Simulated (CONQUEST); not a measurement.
# LaP (Fm-3m) in CONQUEST: reference runs

Aim: a first look at LaP with PBEsol, on the cell as given and on a disturbed one, then over a range of volumes.

Everything below comes from runs of CONQUEST 1.3. Logs are shortened: lines on timing, memory, paths and dates and some standing lists are left out, and cuts for length are marked.

## (1) The structure

It takes space group Fm-3m (No. 225, cubic). The conventional cell has a = 6.025 Å, b = 6.025 Å, c = 6.025 Å, α = 90.00°, β = 90.00°, γ = 90.00°. La (site symmetry m-3m) has 6 P at 3.01 Å as nearest neighbours. P (site symmetry m-3m) has 6 La at 3.01 Å as nearest neighbours.

## (2) Single point, PBEsol

Conquest_input

```
IO.Title LaP
IO.Coordinates coords.dat
IO.FractionalAtomicCoords T
IO.Iprint 2
IO.Iprint_init 1
General.NumberOfSpecies 2
General.PseudopotentialType hamann
AtomMove.TypeOfRun static
AtomMove.FullStress T
Grid.GridCutoff 120
DM.SolutionMethod diagon
Diag.MPMesh T
Diag.GammaCentred T
Diag.MPMeshX 6
Diag.MPMeshY 6
Diag.MPMeshZ 5
Diag.kT 0.00183747
minE.SCTolerance 1e-6
SC.MaxIters 100
IO.AtomChargeOutput T
IO.DumpChargeDensity T
IO.DumpESPot T
%block ChemicalSpeciesLabel
1 138.910 La
2 30.970 P
%endblock
```

coords.dat

```
    8.0508348984     0.0000000000     0.0000000000
    0.0000000000     8.0508348984     0.0000000000
    0.0000000000     0.0000000000    11.3855999009
4
  0.0000000000   0.0000000000   0.0000000000 1 T T T
  0.5000000000   0.5000000000   0.5000000000 1 T T T
  0.0000000000   0.0000000000   0.5000000000 2 T T T
  0.5000000000   0.5000000000   0.0000000000 2 T T T
```

Potentials or basis: PseudoDojo NC PBEsol, DZP, grid cutoff 120 Ha.

Command:

```
$ OMP_NUM_THREADS=1 Conquest
```

The program printed:

```text
Simulation cell dimensions:     8.0508 a0 x     8.0508 a0 x    11.3856 a0

      Atomic coordinates (a0)
         Atom         X         Y         Z  Species
            1    0.0000    0.0000    0.0000        1
            2    4.0254    4.0254    5.6928        1
            3    0.0000    0.0000    5.6928        2
            4    4.0254    4.0254    0.0000        2

         Monkhorst-Pack mesh:   6 x   6 x   5 gamma-centred
        This calculation includes non-local pseudopotentials,
         with a maximum core radius of      7.86147460

    Job title: LaP
    Job to be run: static calculation

[... 5 lines left out ...]
      Using Fermi-Dirac smearing

    Integration grid size:     40 x   40 x   60

    Integration grid spacing:  0.201 a0 x 0.201 a0 x 0.190 a0

    Number of species:  2
    --------------------------------------------------------
    |   #  mass (au)  Charge (e)  SF Rad (a0)  NSF  Label  |
    --------------------------------------------------------
    |   1    138.910      11.000        8.252   33  La     |
    |   2     30.970       5.000        7.044   13  P      |
    --------------------------------------------------------
          SCF tolerance:                 0.00000100
          SCF iterations:               100

    LibXC version:  6. 2. 2
    Using the GGA functional Perdew, Burke & Ernzerhof SOL
    Using the GGA functional Perdew, Burke & Ernzerhof SOL

           radial cut-off to be used is taken to be max PAO cut-off radius for this species:    7.861475

           greatest ang. mom. for making density from PAOs:  3

           radial cut-off to be used is taken to be max PAO cut-off radius for this species:    6.725484

           greatest ang. mom. for making density from PAOs:  2
    Minimum blocs/proc is     1500. Maximum blocs/proc is     1500
    set_atom_dens: In set_atomic_density, electrons :      32.000000000000
 matrix_size & matrix_size_padH =           92          92

    Screened ion int: energy:     -59.698098912002 Ha

    new_SC_potl: Starting.  Tolerance:  0.10000E-05

    PulayMixSC: Starting Pulay mixing, A_up =  0.500 A_dn =  0.500
    PulayMixSC: Spin non-polarised calculation.
          Harris-Foulkes Energy            :       -84.293288195798851 Ha
          GroundState Energy (E-(1/2)TS)   :       -84.293315451592306 Ha
          Free Energy (E-TS)               :       -84.293342707385776 Ha
          DFT Total Energy                 :       -84.234157109227340 Ha
          Total number of electrons        :        32.000000000000135
    PulayMixSC: Pulay iteration     1 residual:              0.26923E-02
          Harris-Foulkes Energy            :       -84.276521898350325 Ha
          GroundState Energy (E-(1/2)TS)   :       -84.276683126538472 Ha
          Free Energy (E-TS)               :       -84.276844354726634 Ha
          DFT Total Energy                 :       -84.262675922674134 Ha
          Total number of electrons        :        32.000043459888317
    PulayMixSC: Pulay iteration     2 residual:              0.14282E-02
          Harris-Foulkes Energy            :       -84.272214560166930 Ha
          GroundState Energy (E-(1/2)TS)   :       -84.272318472599068 Ha
          Free Energy (E-TS)               :       -84.272422385031206 Ha
          DFT Total Energy                 :       -84.272150563274124 Ha
          Total number of electrons        :        32.000065130204476
    PulayMixSC: Pulay iteration     3 residual:              0.46995E-03
          Harris-Foulkes Energy            :       -84.272213446336750 Ha
          GroundState Energy (E-(1/2)TS)   :       -84.272322505778192 Ha
          Free Energy (E-TS)               :       -84.272431565219648 Ha
          DFT Total Energy                 :       -84.272193113929831 Ha
          Total number of electrons        :        32.000097496604134
    PulayMixSC: Pulay iteration     4 residual:              0.61780E-04
          Harris-Foulkes Energy            :       -84.272210950670285 Ha
          GroundState Energy (E-(1/2)TS)   :       -84.272318078036406 Ha
          Free Energy (E-TS)               :       -84.272425205402527 Ha
          DFT Total Energy                 :       -84.272210909380362 Ha
          Total number of electrons        :        32.000099996133621
    PulayMixSC: Pulay iteration     5 residual:              0.60259E-05
          Harris-Foulkes Energy            :       -84.272211076920712 Ha
          GroundState Energy (E-(1/2)TS)   :       -84.272318241918526 Ha
          Free Energy (E-TS)               :       -84.272425406916355 Ha
          DFT Total Energy                 :       -84.272211075193823 Ha
          Total number of electrons        :        32.000099829625491
    PulayMixSC: Pulay iteration     6 residual:              0.72744E-06
    PulayMixSC: Reached SCF tolerance of  0.72744E-06 after      6 iterations
      | Number of electrons      =        32.000100
      |* band energy as 2Tr[K.H] =       -20.663482011543529 Ha
      |  screened ion-ion energy =       -59.698098912002486 Ha
      |  Ha correction           =        -0.051581924487256 Ha
      |  XC correction           =        -3.859042633488524 Ha
      | GS Energy as E-(1/2)TS   =       -84.272318241918526 Ha
      | Free Energy as E-TS      =       -84.272425406916355 Ha
      |* Harris-Foulkes energy   =       -84.272211076920712 Ha
      |* DFT total energy        =       -84.272211075193823 Ha
      |  estimated accuracy      =        -0.000000001726889 Ha

    force: Forces on atoms (Ha/a0)
    force:  Atom   X              Y              Z
    force:     1  -0.0000000000   0.0000000000   0.0000000000
    force:     2   0.0000000000   0.0000000000   0.0000000000
    force:     3  -0.0000000000  -0.0000000000   0.0000000000
    force:     4   0.0000000000   0.0000000000   0.0000000000

    force: Maximum force :        0.00000000(Ha/a0) on atom         1 in z direction
    force: Force Residual:        0.00000000 Ha/a0
    force: Total stress:          1.29296578     0.00000000     0.00000000 GPa
                             0.00000000     1.29296578     0.00000000
                             0.00000000     0.00000000     1.58624780
    force: Average pressure:     -1.39072645 GPa

    force: Finished force
    get_E_and_F: Change in energy during last step of electronic optimisation: -0.12625E-06

    BIBLIOGRAPHY: Please consider citing the following references in the conquest.bib file

    CONQUEST:         Bowler2002pt, Miyazaki2004, Nakata2020
    Basis:            Bowler2019
    DM:               Bowler:2006xr
    Pseudopotentials: Hamann2013, Bowler2019
    XC references from LibXC:
```

Wall time 62 s (1 thread of Intel Xeon 6975P-C (Granite Rapids), shared host); peak memory 1 GiB.

What came out:

```yaml
Free_energy: -2293.1695 eV
Pressure: -1.4 GPa
Band_gap_on_the_k_mesh: none (metal or under the smearing width)
Mulliken_charges: La +0.58; P -0.58 e
```

Caveat: Mulliken charges move with the basis; the box holds several primitive cells, so bands are folded and the points are those of the box's own zone; the basis of atomic orbitals isn't converged, which shifts pressures, moduli and gaps; the run breaks the cell's symmetry a little. The run has no spin-orbit coupling, so splittings on La are missing.

## (3) Single point, PBEsol (atoms moved at random, drawn with an rms of 0.05 Å)

Conquest_input: that of step 2 with these lines changed.

```diff
@@ -20,4 +20,2 @@
 IO.AtomChargeOutput T
-IO.DumpChargeDensity T
-IO.DumpESPot T
 %block ChemicalSpeciesLabel
```

coords.dat

```
    8.0508348984     0.0000000000     0.0000000000
    0.0000000000     8.0508348984     0.0000000000
    0.0000000000     0.0000000000    11.3855999009
4
  0.4999090000   0.5088190000   0.5025130000 1 T T T
  0.9999090000   0.0088190000   0.0025130000 1 T T T
  0.4977870000   0.4935530000   0.9934570000 2 T T T
  0.9977870000   0.9935530000   0.4934570000 2 T T T
```

Potentials or basis: PseudoDojo NC PBEsol, DZP, grid cutoff 120 Ha.

Command:

```
$ OMP_NUM_THREADS=1 Conquest
```

The program printed:

```text
Simulation cell dimensions:     8.0508 a0 x     8.0508 a0 x    11.3856 a0

      Atomic coordinates (a0)
         Atom         X         Y         Z  Species
            1    4.0247    4.0964    5.7214        1
            2    8.0501    0.0710    0.0286        1
            3    4.0076    3.9735   11.3111        2
            4    8.0330    7.9989    5.6183        2

         Monkhorst-Pack mesh:   6 x   6 x   5 gamma-centred
        This calculation includes non-local pseudopotentials,
         with a maximum core radius of      7.86147460

    Job title: LaP
    Job to be run: static calculation

[... 5 lines left out ...]
      Using Fermi-Dirac smearing

    Integration grid size:     40 x   40 x   60

    Integration grid spacing:  0.201 a0 x 0.201 a0 x 0.190 a0

    Number of species:  2
    --------------------------------------------------------
    |   #  mass (au)  Charge (e)  SF Rad (a0)  NSF  Label  |
    --------------------------------------------------------
    |   1    138.910      11.000        8.252   33  La     |
    |   2     30.970       5.000        7.044   13  P      |
    --------------------------------------------------------
          SCF tolerance:                 0.00000100
          SCF iterations:               100

    LibXC version:  6. 2. 2
    Using the GGA functional Perdew, Burke & Ernzerhof SOL
    Using the GGA functional Perdew, Burke & Ernzerhof SOL

           radial cut-off to be used is taken to be max PAO cut-off radius for this species:    7.861475

           greatest ang. mom. for making density from PAOs:  3

           radial cut-off to be used is taken to be max PAO cut-off radius for this species:    6.725484

           greatest ang. mom. for making density from PAOs:  2
    Minimum blocs/proc is     1500. Maximum blocs/proc is     1500
    set_atom_dens: In set_atomic_density, electrons :      32.000000000000
 matrix_size & matrix_size_padH =           92          92

    Screened ion int: energy:     -59.693221077050 Ha

    new_SC_potl: Starting.  Tolerance:  0.10000E-05

    PulayMixSC: Starting Pulay mixing, A_up =  0.500 A_dn =  0.500
    PulayMixSC: Spin non-polarised calculation.
          Harris-Foulkes Energy            :       -84.292884597494492 Ha
          GroundState Energy (E-(1/2)TS)   :       -84.292894259676444 Ha
          Free Energy (E-TS)               :       -84.292903921858382 Ha
          DFT Total Energy                 :       -84.233686658471612 Ha
          Total number of electrons        :        31.999999999999769
    PulayMixSC: Pulay iteration     1 residual:              0.26964E-02
          Harris-Foulkes Energy            :       -84.275746646378650 Ha
          GroundState Energy (E-(1/2)TS)   :       -84.275866118864357 Ha
          Free Energy (E-TS)               :       -84.275985591350079 Ha
          DFT Total Energy                 :       -84.262472159594537 Ha
          Total number of electrons        :        32.000044197796605
    PulayMixSC: Pulay iteration     2 residual:              0.14115E-02
          Harris-Foulkes Energy            :       -84.271551731755125 Ha
          GroundState Energy (E-(1/2)TS)   :       -84.271635969333289 Ha
          Free Energy (E-TS)               :       -84.271720206911439 Ha
          DFT Total Energy                 :       -84.271484614928369 Ha
          Total number of electrons        :        32.000066340695128
    PulayMixSC: Pulay iteration     3 residual:              0.47012E-03
          Harris-Foulkes Energy            :       -84.271553187049520 Ha
          GroundState Energy (E-(1/2)TS)   :       -84.271641291670704 Ha
          Free Energy (E-TS)               :       -84.271729396291889 Ha
          DFT Total Energy                 :       -84.271531259039918 Ha
          Total number of electrons        :        32.000098685293736
    PulayMixSC: Pulay iteration     4 residual:              0.66731E-04
          Harris-Foulkes Energy            :       -84.271548412960897 Ha
          GroundState Energy (E-(1/2)TS)   :       -84.271635229862383 Ha
          Free Energy (E-TS)               :       -84.271722046763855 Ha
          DFT Total Energy                 :       -84.271548362749954 Ha
          Total number of electrons        :        32.000101474337129
    PulayMixSC: Pulay iteration     5 residual:              0.63051E-05
          Harris-Foulkes Energy            :       -84.271549113613332 Ha
          GroundState Energy (E-(1/2)TS)   :       -84.271635921500277 Ha
          Free Energy (E-TS)               :       -84.271722729387236 Ha
          DFT Total Energy                 :       -84.271549109434602 Ha
          Total number of electrons        :        32.000100003678384
    PulayMixSC: Pulay iteration     6 residual:              0.21628E-05
          Harris-Foulkes Energy            :       -84.271548315898727 Ha
          GroundState Energy (E-(1/2)TS)   :       -84.271635133273449 Ha
          Free Energy (E-TS)               :       -84.271721950648185 Ha
          DFT Total Energy                 :       -84.271548315769209 Ha
          Total number of electrons        :        32.000101357935485
    PulayMixSC: Pulay iteration     7 residual:              0.27230E-06
    PulayMixSC: Reached SCF tolerance of  0.27230E-06 after      7 iterations
      | Number of electrons      =        32.000101
      |* band energy as 2Tr[K.H] =       -20.663111991865378 Ha
      |  screened ion-ion energy =       -59.693221077050318 Ha
      |  Ha correction           =        -0.056717739435199 Ha
      |  XC correction           =        -3.858498543449271 Ha
      | GS Energy as E-(1/2)TS   =       -84.271635133273449 Ha
      | Free Energy as E-TS      =       -84.271721950648185 Ha
      |* Harris-Foulkes energy   =       -84.271548315898727 Ha
      |* DFT total energy        =       -84.271548315769209 Ha
      |  estimated accuracy      =        -0.000000000129518 Ha

    force: Forces on atoms (Ha/a0)
    force:  Atom   X              Y              Z
    force:     1  -0.0004185033  -0.0034296381  -0.0024288376
    force:     2  -0.0004185033  -0.0034296381  -0.0024288376
    force:     3   0.0004942031   0.0030722263   0.0027722383
    force:     4   0.0004942031   0.0030722263   0.0027722383

    force: Maximum force :        0.00342964(Ha/a0) on atom         1 in y direction
    force: Force Residual:        0.00419553 Ha/a0
    force: Total stress:          1.27102633    -0.03188540     0.01175879 GPa
                            -0.03188540     1.16651248     0.09535123
                             0.01175879     0.09535123     1.07650175
    force: Average pressure:     -1.17134685 GPa

    force: Finished force
    get_E_and_F: Change in energy during last step of electronic optimisation:  0.79771E-06

    BIBLIOGRAPHY: Please consider citing the following references in the conquest.bib file

    CONQUEST:         Bowler2002pt, Miyazaki2004, Nakata2020
    Basis:            Bowler2019
    DM:               Bowler:2006xr
    Pseudopotentials: Hamann2013, Bowler2019
    XC references from LibXC:
```

Wall time 66 s (1 thread of Intel Xeon 6975P-C (Granite Rapids), shared host); peak memory 1 GiB.

Results:

| Quantity | Value |
| --- | --- |
| Free energy | -2293.1504 eV |
| Pressure | -1.2 GPa |
| Largest force | 0.217 eV/Å |
| Band gap on the k mesh | none (metal or under the smearing width) |
| Mulliken charges | La +0.58; P -0.58 e |

Forces on the atoms (eV/Å):
```
La  -0.022 -0.176 -0.125
La  -0.022 -0.176 -0.125
P    0.025  0.158  0.143
P    0.025  0.158  0.143
```

Caveat: Mulliken charges move with the basis; the box holds several primitive cells, so bands are folded and the points are those of the box's own zone; the basis of atomic orbitals isn't converged, which shifts pressures, moduli and gaps. Spin-orbit coupling is left out, which matters for the levels of La.

## (4) Equation of state, PBEsol, 25.70 Å³/atom (volume scaled by 0.94)

Conquest_input: that of step 3 with these lines changed.

```diff
@@ -9,3 +9,5 @@
 AtomMove.FullStress T
-Grid.GridCutoff 120
+Grid.PointsAlongX 40
+Grid.PointsAlongY 40
+Grid.PointsAlongZ 60
 DM.SolutionMethod diagon
```

coords.dat

```
    7.8864860300     0.0000000000     0.0000000000
    0.0000000000     7.8864860300     0.0000000000
    0.0000000000     0.0000000000    11.1531755023
4
  0.0000000000   0.0000000000   0.0000000000 1 T T T
  0.5000000000   0.5000000000   0.5000000000 1 T T T
  0.0000000000   0.0000000000   0.5000000000 2 T T T
  0.5000000000   0.5000000000   0.0000000000 2 T T T
```

Potentials or basis: PseudoDojo NC PBEsol, DZP, grid of 40 × 40 × 60 points.

Command:

```
$ OMP_NUM_THREADS=1 Conquest
```

The program printed:

```text
Simulation cell dimensions:     7.8865 a0 x     7.8865 a0 x    11.1532 a0

      Atomic coordinates (a0)
         Atom         X         Y         Z  Species
            1    0.0000    0.0000    0.0000        1
            2    3.9432    3.9432    5.5766        1
            3    0.0000    0.0000    5.5766        2
            4    3.9432    3.9432    0.0000        2

         Monkhorst-Pack mesh:   6 x   6 x   5 gamma-centred
        This calculation includes non-local pseudopotentials,
         with a maximum core radius of      7.86147460

    Job title: LaP
    Job to be run: static calculation

[... 5 lines left out ...]
      Using Fermi-Dirac smearing

    Integration grid size:     40 x   40 x   60

    Integration grid spacing:  0.197 a0 x 0.197 a0 x 0.186 a0

    Number of species:  2
    --------------------------------------------------------
    |   #  mass (au)  Charge (e)  SF Rad (a0)  NSF  Label  |
[... 68 lines left out ...]
          Total number of electrons        :        32.000095266882610
    PulayMixSC: Pulay iteration     7 residual:              0.86262E-07
    PulayMixSC: Reached SCF tolerance of  0.86262E-07 after      7 iterations
      | Number of electrons      =        32.000095
      |* band energy as 2Tr[K.H] =       -20.838951667071576 Ha
      |  screened ion-ion energy =       -59.513615553428565 Ha
      |  Ha correction           =        -0.084793811055361 Ha
      |  XC correction           =        -3.832899814070753 Ha
      | GS Energy as E-(1/2)TS   =       -84.270417740225795 Ha
      | Free Energy as E-TS      =       -84.270574335560852 Ha
      |* Harris-Foulkes energy   =       -84.270261144890725 Ha
      |* DFT total energy        =       -84.270261144854103 Ha
      |  estimated accuracy      =        -0.000000000036621 Ha

    force: Forces on atoms (Ha/a0)
    force:  Atom   X              Y              Z
    force:     1   0.0000000000   0.0000000000  -0.0000000000
    force:     2  -0.0000000000   0.0000000000   0.0000000000
    force:     3  -0.0000000000  -0.0000000000   0.0000000000
    force:     4  -0.0000000000  -0.0000000000   0.0000000000

    force: Maximum force :        0.00000000(Ha/a0) on atom         2 in z direction
    force: Force Residual:        0.00000000 Ha/a0
    force: Total stress:         -3.96366390     0.00000000     0.00000000 GPa
                             0.00000000    -3.96366390     0.00000000
                             0.00000000     0.00000000    -3.90491801
    force: Average pressure:      3.94408194 GPa

    force: Finished force
    get_E_and_F: Change in energy during last step of electronic optimisation:  0.30172E-06

    BIBLIOGRAPHY: Please consider citing the following references in the conquest.bib file

    CONQUEST:         Bowler2002pt, Miyazaki2004, Nakata2020
    Basis:            Bowler2019
    DM:               Bowler:2006xr
    Pseudopotentials: Hamann2013, Bowler2019
    XC references from LibXC:
```

It took 68 s on 1 thread of Intel Xeon 6975P-C (Granite Rapids), shared host; peak memory 1 GiB.

Results:

* Free energy: -2293.1191 eV
* Pressure: 3.9 GPa
* Band gap on the k mesh: none (metal or under the smearing width)
* Mulliken charges: La +0.61; P -0.61 e

Caveat: Mulliken charges move with the basis; the basis of atomic orbitals isn't converged, which shifts pressures, moduli and gaps.

(Continued in part 2 of 2.)
